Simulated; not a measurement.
## ZrS2: energy along a strain

ZrS2, P-3m1, a = 3.628 Å, c = 5.886 Å. The program: PBEsol, PAW, 420 eV, Γ-centred 9×9×6 mesh on 3 atoms, Gaussian smearing 0.05 eV; no spin polarisation. Cell vectors (Å): 3.628 0.000 0.000; -1.814 3.142 0.000; 0.000 0.000 5.886. The cell is strained by x per cent times the pattern (1 0 0 0 0 0) in the order xx yy zz yz xz xy (engineering shears), with fractional coordinates held. y is the free energy over the start, V0 = 22.362 Å³/atom. Points with a strain past 8.5 % were computed too (3) and aren't used here.

| x (%) | y (meV/atom) |
| --- | --- |
| -7.50 | ? |
| -5.00 | 35.66 |
| -2.50 | 8.43 |
| 0.00 | 0.00 |
| 2.50 | 7.50 |
| 5.00 | 28.45 |
| 7.50 | 60.70 |

Task: Fit y = c2 x² + c3 x³ to the other rows, get the stiffness along the pattern, and predict the missing energy.

Result: Least squares on the rows shown. y = 1.2854 x² − 0.027708 x³. The clamped-ion stiffness p·C·p = 2 × 12.85 eV × 160.2 / 22.362 Å³ = 184 GPa, which is C11 in these axes. At x = -7.50 the fit asked for gives 83.99 meV/atom. The run gave 84.95 meV/atom, so the fit is 0.96 meV/atom too low, 1.1 % of the span of the series, against an rms of 0.12 meV/atom on the fitted rows. The row lies outside the fitted range. With a term in x⁴ added, a fit to the same known rows predicts 85.04 meV/atom, so most of the miss is curvature that the known rows already hold.

Cost: 10 of the runs behind this (PBEsol single point; inputs of 3 atoms) needed 5.3 to 12 s of wall time each (median 10 s), on one thread (processor not recorded). The program was a development build.
